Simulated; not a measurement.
## CaF2 with Fe replacing Ca — Fe-57 Mössbauer parameters

Cell: a supercell of CaF2 (fluorite type, Fm-3m) built from a measured structure from the Crystallography Open Database (COD), with the ions relaxed around the defect (PBE).

```
Fe Ca F
1.0
     0.00000    5.46200    5.46200
     5.46200    0.00000    5.46200
     5.46200    5.46200    0.00000
Fe Ca F
1 7 16
Direct
  0.00000 0.00000 0.00000
  0.00000 0.00000 0.50000
  0.00000 0.50000 0.00000
  0.00000 0.50000 0.50000
  0.50000 0.00000 0.00000
  0.50000 0.00000 0.50000
  0.50000 0.50000 0.00000
  0.50000 0.50000 0.50000
  0.11467 0.11467 0.11467
  0.11467 0.11467 0.65599
  0.11467 0.65599 0.11467
  0.11572 0.62809 0.62809
  0.65599 0.11467 0.11467
  0.62809 0.11572 0.62809
  0.62809 0.62809 0.11572
  0.62809 0.62809 0.62809
  0.37191 0.37191 0.37191
  0.37191 0.37191 0.88428
  0.37191 0.88428 0.37191
  0.34401 0.88533 0.88533
  0.88428 0.37191 0.37191
  0.88533 0.34401 0.88533
  0.88533 0.88533 0.34401
  0.88533 0.88533 0.88533
```

Atom numbers follow the list; atoms alike are taken as one site, whose name carries the number of the first.

All values are calculated (DFT, PBE, plane waves and PAW, scalar-relativistic, collinear spin, 420 eV cutoff, Γ-centred 3×3×3 k-points, Fermi–Dirac smearing 0.01 eV, cell charge +1), not measured. Start moments as typed (μB): 5 on each Fe, none on the rest. The program fits them to the shells of the files, so those used differ somewhat.

Isomer shifts (against α-Fe) follow from the electron density at the nucleus, δ = α(ρ − ρ₀), with α = -0.366 mm s⁻¹ a₀³ and ρ₀ = 14904.00 a₀⁻³ from a line fitted to 10 measured compounds at this level of theory (rms miss 0.11 mm/s). ΔE_Q = ½eQV_zz(1 + η²/3)^½ with Q = 0.160 b for the 14.4 keV state. B_c is the Fermi-contact field along the atom's own moment; orbital and dipolar fields are not included.

Task: Give the isomer shift and quadrupole splitting and contact field of each Fe site.

Result: 

```csv
site,atoms,first shell,ρ − ρ₀ (a₀⁻³),δ (mm/s),ΔE_Q (mm/s),η,|m| (μB),B_c (T)
Fe,1,8 F at 2.17 Å,-2.41,0.88,0.00,–,4.08,-36.9
```



The defect repeats with the cell of 24 atoms, so it feels its images: sites between two images don't show the values beside a lone defect, and zeros or small values of η there can come from the images' arrangement. The relaxation keeps the site symmetry m-3m of the start, so the impurity can't leave its site; a start off the site could end lower. A uniform background compensates the cell's charge. Semilocal functionals underestimate the core's spin polarisation, so contact fields of ionic iron come out too small in magnitude.

Timing: the run behind this (24 atoms in its input) took 2.5 min of wall time on one thread of Arm Neoverse V1. Launch command: `dft run input.yaml --threads 1 --pin off --max-ram 3072MiB --backend cpu --events-out ev --progress --plain --runs-dir out`. The host was shared, and the program was a development build.
